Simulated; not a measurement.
**ZnO: the cell at several levels of theory**

The task here is to estimate one member of a computed series from the others.

Program: an electronic-structure code. PAW datasets, plane waves, zero pressure. No spin polarisation and no zero-point or thermal motion.

## The cell

Space group F-43m (No. 216), cubic; conventional cell a = 4.629 Å, 12.40 Å³ an atom. Near Zn stand 4 O at 2.00 Å; near O stand 4 Zn at 2.00 Å.

Structure file:

```cif
data_structure
_symmetry_space_group_name_H-M 'P 1'
_symmetry_Int_Tables_number 1
_cell_length_a 3.2732
_cell_length_b 3.2732
_cell_length_c 3.2732
_cell_angle_alpha 60.000
_cell_angle_beta 60.000
_cell_angle_gamma 60.000
_cell_volume 24.80
loop_
_atom_site_label
_atom_site_type_symbol
_atom_site_fract_x
_atom_site_fract_y
_atom_site_fract_z
_atom_site_occupancy
Zn1 Zn 0.00000 0.00000 0.00000 1
O1 O 0.25000 0.25000 0.25000 1
```

Set-up of the first run:

Contents of input.yaml:

```yaml
crystal:
  lattice:
    - [0.0, 2.3145, 2.3145]
    - [2.3145, 0.0, 2.3145]
    - [2.3145, 2.3145, 0.0]
  atoms:
    - { symbol: Zn, position: [0.0, 0.0, 0.0] }
    - { symbol: O, position: [0.25, 0.25, 0.25] }
kpoints:
  mp_grid: { grid: [8, 8, 8] }
hamiltonian:
  xc: pbe
scf:
  occupations: { method: fermi_dirac, width: 0.02 }
relax:
  f_tol: 0.005
  cell: {}
output:
  write_density: true
  write_potential: true
  elf: true
  volumetric_format: npy
```

The run is started by

```bash
dft run input.yaml --threads 2 --pin off --max-ram 2211MiB --backend cpu --events-out ev --progress --plain --runs-dir out
```

Steps of the session up to this table: PBE: cell and atoms; Relaxing with r2SCAN; Relaxation with PBEsol; Relaxation with LDA; HSE06: cell and atoms.

One table of the session follows, with a row left open; its other results are not shown here.

```
 level  a (Å)  volume (Å³/atom)
   PBE  4.619            12.316
r2SCAN  4.553            11.796
PBEsol      ?                 ?
   LDA  4.490            11.318
 HSE06  4.570            11.931
```

Q: Estimate the row for PBEsol from the others.

As computed: a (Å): 4.549; volume (Å³/atom): 11.764. In the column «a (Å)» it lies between LDA (4.490) and r2SCAN (4.553).

What this shows: The first relaxation changed the volume by -0.7 % from the start. The volume runs from LDA (least) to PBE (most), a spread of 8.8 %, or 2.9 % in length if all axes shared it alike. The meshes differ: PBE 8×8×8, r2SCAN 8×8×8, PBEsol 8×8×8, LDA 8×8×8, HSE06 6×6×6.

Wall times with 2 atoms in the input: PBE relaxation, 2.5 s; PBEsol relaxation, 4.6 s; LDA relaxation, 4.6 s; r2SCAN relaxation, 5.6 s; HSE06 relaxation, 62 s. They ran on 2 threads of Arm Neoverse V1. The times give a sense of scale, and aren't a controlled comparison. The hosts were shared, and the program was a development build.
